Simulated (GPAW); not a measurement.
The system is NbRu.

```
CELL_PARAMETERS angstrom
2.32893 -1.63712 0.00000
2.32893 1.63712 0.00000
-0.01449 0.00000 4.23709
ATOMIC_POSITIONS crystal
Ru 0.50000 0.50000 0.50000
Nb 0.00000 0.00000 0.00000
```

The cell comes from a database or a generator and needn't be the stable form of this composition.

```yaml
Program: GPAW 26.7.0
Task: relaxation of cell and atoms
Functional: PBEsol
Dispersion: D3(BJ)
Potentials_or_basis: PAW data sets generated in the run's folder for this functional
Cutoff: 600 eV
Basis: pw
k_mesh: 7 × 7 × 4
Occupations: fermi-dirac, width 0.05 eV
Spin: no spin polarisation
```

At the start: pressure -17.1 GPa; volume 16.15 Å³/atom.

**Question.** How do energy, volume and symmetry change on relaxing?

**Answer.** Over 12 steps the energy falls by 78.2 meV/atom and the volume is 14.87 Å³/atom (-8.0 %); space group Cmmm (No. 65, to 0.05 Å).

The path:
```tsv
step	energy change (eV)	largest force (eV/Å)	pressure (GPa)	volume (Å³)
1	0.0000	0.0000	-17.09	32.31
2	-0.0997	0.0000	-9.63	31.14
3	-0.1418	0.0000	1.26	29.75
4	-0.1444	0.0000	0.47	29.83
5	-0.1516	0.0000	-0.91	29.90
6	-0.1525	0.0000	-0.46	29.82
7	-0.1529	0.0000	-0.05	29.77
8	-0.1535	0.0000	0.41	29.70
9	-0.1547	0.0000	0.97	29.62
10	-0.1556	0.0000	0.90	29.63
11	-0.1564	0.0000	0.29	29.71
12	-0.1564	0.0000	0.02	29.74
```

Final structure:
```
CELL_PARAMETERS angstrom
2.21531 -1.57766 0.00380
2.21531 1.57766 0.00380
-0.00680 0.00000 4.25446
ATOMIC_POSITIONS crystal
Ru 0.50000 0.50000 0.50000
Nb 0.00000 0.00000 0.00000
```

Caveat: the k mesh is coarse (spacing up to 0.37 Å⁻¹), so the values aren't converged; the real-space grid changes only in steps as the cell moves; pairwise dispersion overbinds metals, which lowers pressure and volume.

Cost: the PBEsol+D3(BJ) cell relaxation behind this (2 atoms in its input) took 4 min of wall time on one thread of Arm Neoverse V2. The host was shared, so the time is rough.
